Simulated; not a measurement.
**SrAsPt (P6_3/mmc)**

All numbers below come from DFT r2SCAN, scalar-relativistic, plane waves, PAW.

Cutoff 500 eV; k points 12×12×4 on the computed 6-atom cell (Γ-centred); Gaussian smearing, width 0.10 eV; no spin polarisation.

The structure is relaxed at this level of theory with its symmetry kept. Whether it is the stable form of this composition wasn't checked.

```cif
data_structure
_symmetry_space_group_name_H-M 'P 1'
_symmetry_Int_Tables_number 1
_cell_length_a 4.2610
_cell_length_b 4.2610
_cell_length_c 9.0329
_cell_angle_alpha 90.000
_cell_angle_beta 90.000
_cell_angle_gamma 120.000
_cell_volume 142.03
loop_
_atom_site_label
_atom_site_type_symbol
_atom_site_fract_x
_atom_site_fract_y
_atom_site_fract_z
_atom_site_occupancy
Sr1 Sr 0.00000 0.00000 0.50000 1
Sr2 Sr 0.00000 0.00000 0.00000 1
As1 As 0.33333 0.66667 0.75000 1
As2 As 0.66667 0.33333 0.25000 1
Pt1 Pt 0.33333 0.66667 0.25000 1
Pt2 Pt 0.66667 0.33333 0.75000 1
```

```
Space group                                                       : P6_3/mmc (No. 194)
Volume per atom                                                   : 159.7 bohr³
Formation energy from the elements' standard states (uncorrected) : -1.150 eV/atom
Generalised Kohn–Sham band gap                                    : none (metal)
Density of states at the Fermi level                              : 3.78 states/eV per cell
Löwdin character within 0.5 eV of the Fermi level                 : As 4p 50 %, Pt 5d 34 %, unprojected 10 %
Bulk modulus                                                      : 75 GPa
Its pressure derivative                                           : 4.0
Bader charges (e)                                                 : Sr (2 in the cell) 1.46, As (2 in the cell) -0.51, Pt (2 in the cell) -0.95
```

Spin-orbit coupling is left out, which matters for the bands of heavy elements.

Cost: 9 runs of about 22 core-minutes in all, on Oxide Virtual Turin-like Processor (Zen 5) (shared hosts).